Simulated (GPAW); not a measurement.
TiW:

```xyz
2
Lattice="1.5937 -2.2546 0.0000 1.5937 2.2546 0.0000 0.0000 0.0000 4.4681" Properties=species:S:1:pos:R:3 pbc="T T T"
W     1.5937    0.0000    2.2341
Ti    0.0000    0.0000    0.0000
```

The cell comes from a database or a generator and needn't be the stable form of this composition.

* Program: GPAW 26.7.0
* Task: relaxation of cell and atoms
* Functional: PBEsol
* Dispersion: D4
* Potentials or basis: PAW data sets generated in the run's folder for this functional
* Cutoff: 600 eV
* Basis: pw
* k mesh: 7 × 7 × 5
* Occupations: fermi-dirac, width 0.05 eV
* Spin: no spin polarisation

At the start: pressure -7.7 GPa; volume 16.06 Å³/atom.

Question: Where does the relaxation end?

Answer: Over 7 steps the energy falls by 13.5 meV/atom and the volume is 15.44 Å³/atom (-3.8 %); space group Cmmm (No. 65, to 0.05 Å).

The path:
| step | energy change (eV) | largest force (eV/Å) | pressure (GPa) | volume (Å³) |
| --- | --- | --- | --- | --- |
| 1 | 0.0000 | 0.0000 | -7.68 | 32.11 |
| 2 | -0.0187 | 0.0000 | -4.52 | 31.59 |
| 3 | -0.0267 | 0.0000 | 0.17 | 30.87 |
| 4 | -0.0268 | 0.0000 | 0.04 | 30.89 |
| 5 | -0.0271 | 0.0000 | -0.28 | 30.93 |
| 6 | -0.0270 | 0.0000 | -0.19 | 30.90 |
| 7 | -0.0270 | 0.0000 | -0.03 | 30.88 |

Final structure:
```
W Ti
1.0
     1.55811   -2.23986    0.00000
     1.55811    2.23986    0.00000
     0.00000    0.00000    4.42372
W Ti
1 1
Direct
  0.50000 0.50000 0.50000
  0.00000 0.00000 0.00000
```

Caveat: the real-space grid changes only in steps as the cell moves; pairwise dispersion overbinds metals, which lowers pressure and volume.

Time and hardware: the PBEsol+D4 cell relaxation behind this (2 atoms in its input) took 2 min of wall time on one thread of Arm Neoverse V2. The host was shared with other jobs.
